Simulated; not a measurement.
An input (plane waves, PAW) for RuSb2 that has something wrong with it:

```yaml
crystal:
  lattice:
    - [5.9791198997, 0.0, 0.0]
    - [0.0, 6.7143656187, 0.0]
    - [0.0, 0.0, 3.2139596806]
  atoms:
    - { symbol: Sb, position: [0.1825065097, 0.3588298524, 0.0] }
    - { symbol: Sb, position: [0.8174934903, 0.6411701476, 0.0] }
    - { symbol: Sb, position: [0.6825065097, 0.1411701476, 0.5] }
    - { symbol: Sb, position: [0.3174934903, 0.8588298524, 0.5] }
    - { symbol: Ru, position: [0.0, 0.0, 0.0] }
    - { symbol: Ru, position: [0.5, 0.5, 0.5] }
basis:
  ecutwfc: 500
  ecutrho_ratio: 4
kpoints:
  mp_grid: { grid: [6, 4, 10] }
hamiltonian:
  xc: PBE-sol
scf:
  occupations: { method: gaussian, width: 0.05 }
  max_iter: 80
output:
  forces: true
  stress: true
```

Launched as:
```sh
dft run input.yaml --threads 4 --pin off --max-ram 7168MiB --backend cpu --events-out ev --progress --plain --runs-dir out
```

**Question.** What is wrong with it?

**Answer.** An unknown functional. Against the sound input: hamiltonian.xc: "r2scan" → "PBE-sol" (the cap on iterations is only a precaution).

What the program printed:

```
Error: YAML parse error: error: line 19 column 7: hamiltonian.xc: unknown variant `PBE-sol`, expected one of `lda`, `lda-pw`, `pw92`, `pbe`, `pbesol`, `rpbe`, `revpbe`, `blyp`, `pbe0`, `revpbe0`, `b3lyp`, `b3lyp5`, `hse06`, `wpbeh`, `hiss`, `lc_wpbe`, `cam_b3lyp`, `hf`, `r2scan`, `r2scanh`, `r2scan0`, `r2scan50`
  --> <input>:19:7
   |
```

The input was refused before any iteration. It ran for 0.02 s on 4 threads of Arm Neoverse V2, on a shared host, peak memory 0.022 GiB. The run before the change (r²SCAN, 500 eV, 6×4×10 mesh) gave:

| run | P (GPa) | gap on the mesh (eV) | cell moment (μB) | largest force component (eV/Å) |
| --- | --- | --- | --- | --- |
| sound | 0.0 | 0.16 | – | 0.001 |

The chain of runs began from a cell as deposited in COD, expanded in volume.

Of that run: Spin–orbit coupling shifts the heavy anion's p levels by more than this gap and may close it.
